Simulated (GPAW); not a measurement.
Input of a GPAW 26.7.0 run:

Contents of run.py:

```python
from ase import Atoms
from ase.dft.bandgap import bandgap
from ase.io import write
from ase.units import GPa
from gpaw import GPAW, PW

atoms = Atoms(['Ti', 'Si'],
              cell=[[3.798949, 0.0, 0.0],
                    [0.0, 1.806697, 2.139481],
                    [0.0, -1.806697, 2.139481]],
              scaled_positions=[[0.0, 0.044836, 0.044836],
                                [0.5, 0.556664, 0.556664]],
              pbc=True)

calc = GPAW(mode=PW(600),
            xc='LDA',
            kpts={'size': (6, 8, 8), 'gamma': True},
            occupations={'name': 'fermi-dirac', 'width': 0.05},
            nbands=18,
            convergence={'density': 1e-05, 'energy': 1e-05},
            maxiter=150,
            txt='gpaw.txt')
atoms.calc = calc
energy = atoms.get_potential_energy()
forces = atoms.get_forces()
stress = atoms.get_stress()
calc.write('gs.gpw')
write('result.traj', atoms)
print(f'Energy: {energy:.6f} eV')
print('Forces (eV/A):')
print(forces.round(4))
print('Stress (GPa):', (stress / GPa).round(3))
print('Fermi level:', round(calc.get_fermi_level(), 4), 'eV')
print(f'Gap: {bandgap(calc)[0]:.4f} eV, direct: {bandgap(calc, direct=True)[0]:.4f} eV')

path = atoms.cell.bandpath('GXSRAZGYX1A1TY,ZT', npoints=60, eps=1e-4)
bs_calc = calc.fixed_density(kpts=path, symmetry='off', nbands=27,
                             convergence={'bands': 'CBM+6.0', 'eigenstates': 1e-6}, txt='bands.txt')
bs = bs_calc.band_structure()
bs.write('bs.json')
print(f'Gap on the path: {bandgap(bs_calc)[0]:.4f} eV')
```

Potentials or basis: the program's PAW data sets (release 1.2.1) made for this functional, pw.

Launch:

```bash
$ OMP_NUM_THREADS=1 python run.py
```

Q: Estimate the band gap along the path.

A: None (metal or under the smearing width).

Q: What does it give for the largest force?

A: 0.025 eV/Å.

Stress tensor (GPa, compression positive):
```
-7.07  0.00  0.00
 0.00 -6.64  0.00
 0.00  0.00 -9.21
```

Cost: the LDA band structure behind this (2 atoms in its input) took 28 s on one thread of Arm Neoverse V2. The host was shared, so the time is rough.
